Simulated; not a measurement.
# MnAu (Pm-3m): single point with PBE

Aim: the single point of MnAu with PBE.

All numbers are computed with an electronic-structure code; they aren't measurements. Logs are shortened: lines on timing, memory, paths and dates and some standing lists are left out, and cuts for length are marked.

**1. The structure**

It takes space group Pm-3m (No. 221, cubic). Conventional cell: a = 3.208 Å, b = 3.208 Å, c = 3.208 Å, α = 90.00°, β = 90.00°, γ = 90.00°. Au (site symmetry m-3m) has 8 Mn at 2.78 Å as nearest neighbours. Mn (site symmetry m-3m) is surrounded by 8 Au at 2.78 Å.

The cell comes from a database or a generator and needn't be the stable form of this composition.

**2. Single point, PBE, collinear spin, ferromagnetic start**

Input file input.yaml:

```yaml
crystal:
  lattice:
    - [3.20775807, 0.0, 0.0]
    - [0.0, 3.20775807, 0.0]
    - [0.0, 0.0, 3.20775807]
  atoms:
    - { symbol: Au, position: [0.0, 0.0, 0.0] }
    - { symbol: Mn, position: [0.5, 0.5, 0.5], spin: 5.5 }
hamiltonian:
  xc: pbe
  pseudopotentials: { kind: paw }
magnetization:
  spin_polarized: true
kpoints:
  mp_grid: { grid: [8, 8, 8] }
scf:
  occupations: { method: fermi_dirac, width: 0.05 }
output:
  forces: true
  stress: true
  eigenvalues: true
```

Potentials or basis: built-in PAW.

The run is started by

```bash
> dft run input.yaml --threads 2 --pin off --max-ram 5120MiB --backend cpu --events-out ev --progress --plain --runs-dir out
```

The program printed:

```text
Warning: where an SCF of this run starts from atoms to list the orders of its open shells, Mn (site 1, from 0) starts with 5.00 μB on its 3d shell, in the place of the 5.50 μB that the deck gives it: its open shells can hold no more by Hund's first rule. To start from spheres of the given moment, type scf.initial_density.shell_occupations: []
Warning: RAYON_NUM_THREADS=2 ignored (pool sized by the plan → 2); use --threads N
Engine: dft, x86_64-unknown-linux-gnu
Pseudopotentials: kind: paw
Pseudopotential: Au, paw, valence charge 19, recommended cutoff 420 eV (normal), Au.paw
Pseudopotential: Mn, paw, valence charge 15, recommended cutoff 420 eV (normal), Mn.paw
Functional definition: PBE
  parameter kappa = 0.804
  parameter beta = 0.06672455060314922
  exchange = pbe_x(kappa = kappa, mu = beta*pi^2/3)
  correlation = pbe_c(beta = beta)
Crystal: 2 atoms, lattice volume = 33.007 Å³
Basis set: ecut = 420 eV, 619 PW (Γ), exchange–correlation on 48×48×48 points (8 copies of the dense FFT grid, shifted against one another)
Bands: 24, of which v1, the nominal top of the filled ones, is band 17 counted from 1 (16 counted from 0)
Symmetry: 48 space group operations
Space group: Pm-3m (ITA 221), of the structure as read, at distance tolerance 3.2e-5 Å
Magnetic group: BNS 221.92 (UNI 1594), of the structure as read, at distance tolerance 3.2e-5 Å
k-points: 35 of 512
Non-local potential: Au, projectors of the file, l = 0: 3, l = 1: 2, l = 2: 2, l = 3: 1
Non-local potential: Mn, projectors of the file, l = 0: 3, l = 1: 2, l = 2: 3, l = 3: 1
PAW form: soft (Blöchl's): semilocal exchange-correlation on the pseudo side does not see the compensation charge
PAW one-centre angular grid: Au, 590 points (default); XC on 64 Gauss nodes
PAW one-centre angular grid: Mn, 590 points (default); XC on 64 Gauss nodes
Initial density: superposition of atomic densities (chi_scale 0.1, normalization cell, long waves kept (reshape's long-wave potential 0.00 eV rms))
Starting moments: Σ|m| = 5.5 μB on 1 of 2 sites
Initial wavefunctions: pseudopotential atomic-orbital guess
Functional: x = pbe(κ = 0.804, μ = 0.2195149727645171), c = pbe(β = 0.06672455060314922)
SCF iter   1: F=—  HF=-17052.950238 eV  |F-HF|=—  |Δ(HF+E_count)|=         —  Δρ=2.50e-1 (↑1.16e-1 ↓2.50e-1)  dr2=5.91e1  dr2_m=2.22e0  M=3.535 μB ∫|m|=3.571 μB  β_m=0.30  ethr=3.10e-3  ⟨swp⟩=4.9  Hψ=6280  notcnv=0
Mixer restart at iter 1: flushing history
preconditioner: auto → none  [metal: Δε(μ)=0.005 eV  Ē_g=8.737 eV  σ=0.050 eV  W_gap=0.03  n_scr=6 (ndim 8)  ℏωp=27.4 eV  f_vac=0.000  D(μ)=4.79/eV (n_scr^D=80)  sad-step TF]
SCF iter   2: F=—  HF=-17049.349031 eV  |F-HF|=—  |Δ(HF+E_count)|=    3.60e0  Δρ=7.64e-2 (↑4.21e-2 ↓7.64e-2)  dr2=6.26e0  dr2_m=3.86e-1  M=3.855 μB ∫|m|=3.952 μB  β_m=0.36  ethr=3.10e-3  ⟨swp⟩=3.1  Hψ=4227  notcnv=0  defer=53
SCF iter   3: F=—  HF=-17048.141494 eV  |F-HF|=—  |Δ(HF+E_count)|=    1.21e0  Δρ=1.92e-2 (↑1.73e-2 ↓1.92e-2)  dr2=2.60e-1  dr2_m=4.29e-2  M=3.968 μB ∫|m|=4.102 μB  β_m=0.49  ethr=3.10e-3  ⟨swp⟩=2.7  Hψ=3258  notcnv=0  defer=75
SCF iter   4: F=—  HF=-17048.120118 eV  |F-HF|=—  |Δ(HF+E_count)|=   2.14e-2  Δρ=1.94e-2 (↑1.94e-2 ↓1.18e-2)  dr2=2.49e-1  dr2_m=6.24e-3  M=3.995 μB ∫|m|=4.153 μB  β_m=0.46  ethr=7.64e-4  ⟨swp⟩=2.6  Hψ=3918  notcnv=0  defer=84
SCF iter   5: F=—  HF=-17048.156718 eV  |F-HF|=—  |Δ(HF+E_count)|=   3.66e-2  Δρ=1.02e-2 (↑3.86e-3 ↓1.02e-2)  dr2=9.39e-2  dr2_m=4.48e-3  M=4.043 μB ∫|m|=4.204 μB  β_m=0.63  ethr=7.33e-4  ⟨swp⟩=2.2  Hψ=2565  notcnv=0  defer=87
SCF iter   6: F=—  HF=-17048.160218 eV  |F-HF|=—  |Δ(HF+E_count)|=   3.50e-3  Δρ=4.02e-3 (↑1.81e-3 ↓4.02e-3)  dr2=1.28e-2  dr2_m=6.53e-4  M=4.053 μB ∫|m|=4.215 μB  β_m=0.71  ethr=2.76e-4  ⟨swp⟩=2.0  Hψ=2167  notcnv=0  defer=87
SCF iter   7: F=—  HF=-17048.161492 eV  |F-HF|=—  |Δ(HF+E_count)|=   1.27e-3  Δρ=5.55e-4 (↑5.55e-4 ↓2.15e-4)  dr2=6.35e-5  dr2_m=3.39e-5  M=4.060 μB ∫|m|=4.226 μB  β_m=0.78  ethr=3.77e-5  ⟨swp⟩=2.3  Hψ=2827  notcnv=0  defer=89
SCF iter   8: F=—  HF=-17048.161550 eV  |F-HF|=—  |Δ(HF+E_count)|=   5.82e-5  Δρ=1.54e-4 (↑9.81e-5 ↓1.54e-4)  dr2=6.28e-6  dr2_m=4.02e-6  M=4.058 μB ∫|m|=4.225 μB  β_m=0.89  ethr=1.87e-7  ⟨swp⟩=2.2  Hψ=2774  notcnv=0  defer=89
SCF iter   9: F=—  HF=-17048.161550 eV  |F-HF|=—  |Δ(HF+E_count)|=   2.50e-7  Δρ=5.90e-5 (↑2.59e-5 ↓5.90e-5)  dr2=1.88e-6  dr2_m=3.47e-7  M=4.058 μB ∫|m|=4.225 μB  β_m=0.94  ethr=1.85e-8  ⟨swp⟩=1.8  Hψ=1888  notcnv=0  defer=89
SCF iter  10: F=—  HF=-17048.161550 eV  |F-HF|=—  |Δ(HF+E_count)|=   2.68e-7  Δρ=5.85e-6 (↑5.47e-6 ↓5.85e-6)  dr2=1.41e-8  dr2_m=7.75e-9  M=4.058 μB ∫|m|=4.225 μB  β_m=0.97  ethr=5.54e-9  ⟨swp⟩=2.0  Hψ=2002  notcnv=0  defer=89
SCF iter  11: F=-17048.161550 eV  HF=-17048.161550 eV  |F-HF|=8.08e-10  |Δ(HF+E_count)|=   2.26e-9  Δρ=9.64e-7 (↑9.64e-7 ↓7.61e-7)  dr2=8.99e-10  dr2_m=2.70e-11  M=4.058 μB ∫|m|=4.225 μB  ethr=4.15e-11  ⟨swp⟩=5.9  Hψ=6431  notcnv=0
SCF 1 converged in 11 iterations: F = -17048.161550 eV  dr2 = 8.99e-10
SCF converged after 11 iterations
Magnetization: 4.0580 μB (19.0290 up, 14.9710 down)
Absolute magnetization: 4.2266 μB (∫|ρ↑−ρ↓|, with the PAW one-centre terms)
Spin contamination: 0.1336 ħ² per cell (⟨S²⟩ above its minimum at these occupations)
Per-site moments (μB) at R_I (Å): [(0.08227829426621333, 1.1459249908484985), (3.8960003820415756, 1.1459249908484985)]
Free energy (F): -17048.161550 eV
Harris-Foulkes:  -17048.161550 eV  (|F-HF|=8.08e-10)
Internal energy: -17048.151024 eV  (E = F + TS)
E sigma→0 (E₀):  -17048.156287 eV
Entropy (-TS):   -0.010525 eV (-5.263 meV/atom)
Fermi energy:    17.462005 eV
--- Per-component energies (eV) ---
  E_band       = -481.063069
  E_kinetic    = 904.380448
  E_local      = -3708.826844  (includes V_loc(G=0)·N_el)
  E_nonlocal   = 321.451777
  E_hartree    = 1543.492952
  E_xc         = -340.234942
  E_vxc        = -418.752757  (∫ρ·V_xc dr)
  E_paw        = -11010.608505  (= ΣΔE_a)
  E_vpaw       = -666.301691  (= ΣTr[D̂ρ^β])
  E_aug_tail   = 0.001463  (compensation charges beyond the density's cutoff)
  E_ewald      = -4757.807373
  E_smearing   = -0.010525  (= −TS)
  E_closure    = -0.000000  (closes the sum)
  Σ components = -17048.161550   (vs F -17048.161550, Δ=0.00e0)
--- Forces (eV/Å), atoms counted from 1 ---
  atom   1  Au    -0.00000000     0.00000000     0.00000000
  atom   2  Mn     0.00000000     0.00000000     0.00000000
  max |Σ_I F_I| component: 6.09e-29 eV/Å
--- Stress (GPa, compression-positive) ---
        0.581170      -0.000000       0.000000
       -0.000000       0.581170       0.000000
        0.000000       0.000000       0.581170
  P = ⅓ Tr σ = 0.5812 GPa (5.812 kbar)
--- Band table (eV; the first three rows and the last of 70) ---
  k-point 0 ↑: bands = ["-88.5502", "-63.9487", "-39.9654", "-39.9654", "-39.9654", "-32.6821", "-32.6821", "-32.6821", "8.1978", "11.1734", "11.1734", "13.1112", "13.1112", "13.1112", "15.0597", "15.0597", "15.9605", "15.9605", "15.9605", "23.6306", "23.6306", "23.6306", "28.9285", "30.6944"]
  k-point 1 ↑: bands = ["-88.5501", "-63.9485", "-39.9699", "-39.9650", "-39.9650", "-32.6859", "-32.6820", "-32.6820", "8.4678", "11.2682", "11.3191", "13.0741", "13.0741", "13.1774", "14.9440", "15.1046", "15.7446", "15.7446", "15.8791", "22.0487", "24.1942", "24.1942", "29.5127", "30.5218"]
  k-point 2 ↑: bands = ["-88.5498", "-63.9480", "-39.9806", "-39.9640", "-39.9640", "-32.6950", "-32.6818", "-32.6818", "9.2209", "11.5269", "11.7027", "12.9848", "12.9848", "13.3558", "14.6336", "15.2097", "15.2955", "15.2955", "15.6639", "19.4386", "25.6707", "25.6707", "29.6147", "30.1150"]
  k-point 34 ↓: bands = ["-88.4656", "-59.7310", "-39.8930", "-39.8930", "-39.8930", "-28.5718", "-28.5718", "-28.5718", "11.7753", "11.7753", "11.7753", "14.5024", "14.5024", "16.2032", "16.2032", "16.2032", "19.6782", "19.6782", "20.5884", "24.2928", "24.2928", "24.2928", "24.5802", "25.1708"]
```

Wall time 1.3 s (2 threads of Intel Xeon 6975P-C (Granite Rapids), shared host); peak memory 0.4 GiB.

What came out:

| Item | Value |
| --- | --- |
| Free energy | -17048.1615 eV |
| Pressure | 0.6 GPa |
| Band gap on the k mesh | none (metal or under the smearing width) |
| Net moment | 4.06 μB per cell |
| Absolute moment | 4.23 μB per cell |
| Site moments | Au +0.08; Mn +3.90 μB |

Levels at points of the mesh, in eV from the Fermi level:
Spin up:
```csv
k point,band 15,band 16,band 17,band 18,band 19,band 20,band 21,band 22,band 23,band 24
"(0.00, 0.00, 0.00)",-2.40,-2.40,-1.50,-1.50,-1.50,6.17,6.17,6.17,11.47,13.23
"(0.00, 0.00, -0.50)",-3.40,-2.69,-2.69,-2.20,-2.18,-1.30,12.07,12.07,12.12,12.85
"(0.00, -0.50, -0.50)",-2.30,-1.94,-1.27,-1.27,-0.92,-0.92,2.46,5.01,12.77,12.77
"(-0.50, -0.50, -0.50)",-3.01,-3.01,-1.92,-1.92,3.20,5.44,5.50,5.50,5.50,6.88
```
Spin down:
| k point | band 12 | band 13 | band 14 | band 15 | band 16 | band 17 | band 18 | band 19 |
| --- | --- | --- | --- | --- | --- | --- | --- | --- |
| (0.00, 0.00, 0.00) | -3.98 | -3.98 | -3.98 | 0.87 | 0.87 | 1.83 | 1.83 | 1.83 |
| (0.00, 0.00, -0.50) | -4.52 | -3.99 | -3.72 | -2.12 | 0.02 | 0.56 | 0.56 | 1.41 |
| (0.00, -0.50, -0.50) | -4.79 | -3.01 | -1.50 | -0.58 | -0.58 | 1.19 | 1.87 | 1.87 |
| (-0.50, -0.50, -0.50) | -2.96 | -2.96 | -1.26 | -1.26 | -1.26 | 2.22 | 2.22 | 3.13 |

The run has no spin-orbit coupling, so splittings on Au are missing.
